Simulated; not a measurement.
# BaAu2: under pressure

An exercise on one series of results from a longer session: the logs are not shown, and one member is left open.

Computed with an electronic-structure code (DFT r2SCAN, scalar-relativistic, plane waves, PAW, unless a step's input says otherwise).

1 further run of the same task is left out (set aside as unsound or not needed).

**Starting point**

It takes space group P6/mmm (No. 191, hexagonal). The conventional cell has a = 4.838 Å, b = 4.838 Å, c = 4.202 Å, α = 90.00°, β = 90.00°, γ = 120.00°. Around Ba (site symmetry 6/mmm) lie 12 Au at 3.49 Å. Around Au (site symmetry -6m2) lie 3 Au at 2.79 Å and 6 Ba at 3.49 Å.

Structure file:

```cif
data_structure
_symmetry_space_group_name_H-M 'P 1'
_symmetry_Int_Tables_number 1
_cell_length_a 4.8378
_cell_length_b 4.8378
_cell_length_c 4.2017
_cell_angle_alpha 90.000
_cell_angle_beta 90.000
_cell_angle_gamma 120.000
_cell_volume 85.16
loop_
_atom_site_label
_atom_site_type_symbol
_atom_site_fract_x
_atom_site_fract_y
_atom_site_fract_z
_atom_site_occupancy
Ba1 Ba 0.00000 0.00000 0.00000 1
Au1 Au 0.33333 0.66667 0.50000 1
Au2 Au 0.66667 0.33333 0.50000 1
```

It is the result of an earlier relaxation at this level (volume 28.39 Å³/atom; gap on the mesh: none (metal)).

The first run:

Input file input.yaml:

```yaml
crystal:
  lattice:
    - [4.8837673168, 0.0, 0.0]
    - [-2.4418836584, 4.2294665625, 0.0]
    - [0.0, 0.0, 4.2416634227]
  atoms:
    - { symbol: Ba, position: [0.0, 0.0, 0.0] }
    - { symbol: Au, position: [0.3333333333, 0.6666666667, 0.5] }
    - { symbol: Au, position: [0.6666666667, 0.3333333333, 0.5] }
basis:
  ecutwfc: 500
kpoints:
  mp_grid: { grid: [12, 12, 10] }
hamiltonian:
  xc: r2scan
scf:
  occupations: { method: gaussian, width: 0.1 }
output:
  forces: true
  stress: true
  eigenvalues: true
relax:
  adjacent_minimum: "off"
  f_tol: 0.008
  max_steps: 50
  cell: { stress_tol: 0.08, p_target: -3.0 }
```

Command:

```
$ dft run input.yaml --threads 1 --pin off --max-ram 2560MiB --backend cpu --events-out ev --progress --plain --runs-dir out
```

Steps of the session up to this table: -3 GPa; Relaxing at 3 GPa; Target pressure 8 GPa; 15 GPa; Target pressure 30 GPa; 60 GPa.

One table of the session follows, with a row left open; its other results are not shown here.

It belongs to the step «Volume, cell and gap against pressure». Lengths are those of the vectors of the cell that was run:

| P (GPa) | V (Å³/atom) | a (Å) | b (Å) | c (Å) | ΔH (eV/atom) |
| --- | --- | --- | --- | --- | --- |
| -3 | 30.57 | 4.898 | 4.898 | 4.415 | -0.551 |
| 0 | 28.39 | 4.838 | 4.838 | 4.202 | 0.000 |
| 3 | 26.71 | 4.811 | 4.811 | 3.997 | 0.515 |
| 8 | 24.64 | 4.777 | 4.777 | 3.740 | 1.315 |
| 15 | 22.52 | 4.762 | 4.762 | 3.441 | 2.343 |
| 30 | ? | ? | ? | ? | ? |
| 60 | 17.41 | 4.603 | 4.603 | 2.847 | 7.767 |

Estimate the missing values for P (GPa) = 30.

Worked estimate for «V (Å³/atom)». A straight line through the neighbours (15, 22.52) and (60, 17.41) gives 22.52 + (17.41 − 22.52) × (30 − 15) / (60 − 15) = 20.82; a parabola fitted to 3 rows on both sides gives 19.18.

**Answer.** V (Å³/atom): 19.79; a (Å): 4.736; b (Å): 4.736; c (Å): 3.057; ΔH (eV/atom): 4.310. In «V (Å³/atom)» the line misses by +1.03 and the parabola by -0.61.

ΔH is E + PV over the energy at zero pressure; a, b and c are the vectors of the computed cell. 

To keep in mind: Other structures may take over in this range; these runs cannot find them.

Time and hardware: 7 timed runs behind this (inputs of 3 atoms) took 3.1 to 4.6 min of wall time each (median 3.4 min), on one thread of Arm Neoverse V1 or Arm Neoverse V2. Of these: r2SCAN cell relaxation, 3.1 min. The hosts were shared, and the program was a development build.
